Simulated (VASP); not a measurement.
GaSb: single point with PBEsol

The system is GaSb.

```xyz
4
Lattice="4.3205 0.0000 0.0000 -2.1603 3.7417 0.0000 0.0000 0.0000 7.1330" Properties=species:S:1:pos:R:3 pbc="T T T"
Ga    2.1603    1.2472    3.5714
Ga    0.0000    2.4945    0.0049
Sb    2.1603    1.2472    6.2358
Sb    0.0000    2.4945    2.6693
```

Measurements of this composition are mostly on another form, of space group No. 216.

```json
{"Program": "VASP 6.6.1", "Task": "single point", "Functional": "PBEsol", "Potentials or basis": "VASP PAW PBE potentials, release 64 (Ga_d, Sb)", "Cutoff": "520 eV", "k mesh": "4 × 4 × 3", "Occupations": "gaussian, width 0.01 eV", "Spin": "no spin polarisation"}
```

The pressure is 0.0 GPa, the largest force is 0.037 eV/Å and the band gap on the k mesh is none (metal or under the smearing width).

Forces in eV/Å, atoms in the order of the input:
```
Ga   0.000  0.000  0.037
Ga   0.000  0.000  0.037
Sb   0.000  0.000 -0.037
Sb   0.000  0.000 -0.037
```

Stress tensor (GPa, compression positive):
```
 0.25  0.00  0.00
 0.00  0.25  0.00
 0.00  0.00 -0.58
```

Levels at points of the mesh, in eV from the Fermi level:
| k point | band 15 | band 16 | band 17 | band 18 | band 19 | band 20 | band 21 | band 22 |
| --- | --- | --- | --- | --- | --- | --- | --- | --- |
| (0.00, 0.00, 0.00) | -1.27 | -0.24 | -0.05 | 0.00 | 0.00 | 0.06 | 2.49 | 2.49 |
| (0.50, 0.00, 0.00) | -3.93 | -2.64 | -2.38 | -1.25 | 0.71 | 1.56 | 3.26 | 3.61 |

Run time: 50 s on 1 thread of Intel(R) Xeon(R) Platinum 8375C CPU @ 2.90GHz (Ice Lake) (shared host), peak memory 0.22 GiB.

Caveat: the k mesh is coarse (spacing up to 0.42 Å⁻¹), so the values aren't converged; the PAW data sets were made with another functional, which shifts forces and pressure a little. The run has no spin-orbit coupling, so splittings on Sb are missing.
